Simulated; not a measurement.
The system is YSi.

```
Y Si
1.0
     2.14330   -5.28377    0.00000
     2.14330    5.28377    0.00000
     0.00000    0.00000    3.83365
Y Si
2 2
Direct
  0.85937 0.14063 0.25000
  0.14063 0.85937 0.75000
  0.57552 0.42448 0.25000
  0.42448 0.57552 0.75000
```

The cell is a database's computed one.

```yaml
Program: an electronic-structure code
Task: relaxation of cell and atoms
Functional: PBEsol
Potentials_or_basis: built-in PAW
Cutoff: "420 eV (not typed: the program's choice for these potentials)"
k_mesh: 7 × 7 × 7
Occupations: fermi-dirac, width 0.05 eV
Spin: no spin polarisation
Hubbard_terms: Y d U = 8 eV
```

At the start: volume 21.71 Å³/atom.

Task: Where does the relaxation end?

Result: It ends after 10 steps and the volume is 26.44 Å³/atom (+21.8 %); space group Cmcm (No. 63, to 0.05 Å).

The path:
| step | energy change (eV) | largest force (eV/Å) | volume (Å³) |
| --- | --- | --- | --- |
| 1 | 0.0000 | 0.3935 | 86.83 |
| 2 | -0.3322 | 0.4066 | 99.04 |
| 3 | -0.3750 | 0.2670 | 100.32 |
| 4 | -0.4851 | 0.0792 | 103.11 |
| 5 | -0.5021 | 0.0127 | 105.01 |
| 6 | -0.5029 | 0.0053 | 105.48 |
| 7 | -0.5029 | 0.0035 | 105.61 |
| 8 | -0.5089 | 0.0031 | 105.61 |
| 9 | -0.5090 | 0.0054 | 105.77 |
| 10 | -0.5090 | 0.0054 | 105.77 |

Final structure:
```
Y Si
1.0
     2.11617   -5.84451    0.00000
     2.11617    5.84451    0.00000
     0.00000    0.00000    4.27598
Y Si
2 2
Direct
  0.86601 0.13399 0.25000
  0.13399 0.86601 0.75000
  0.59138 0.40862 0.25000
  0.40862 0.59138 0.75000
```

Caveat: the volume moved by over 15 %; the plane-wave basis is chosen anew once the cell has moved, so the energies of steps on either side of that aren't comparable; the PAW data sets come from PBE, with cores solved anew for the run's functional, which leaves a small shift of forces and pressure; the U is typed as a test and isn't derived for this compound.

The PBEsol+U cell relaxation behind this (4 atoms in its input) took 50 s (wall time) on 2 threads of Arm Neoverse V1, with a peak memory of 0.56 GiB. The command was `dft run input.yaml --threads 2 --pin off --max-ram 5120MiB --backend cpu --events-out ev --progress --plain --runs-dir out`. The host was shared, so the time is rough. The program was a development build.
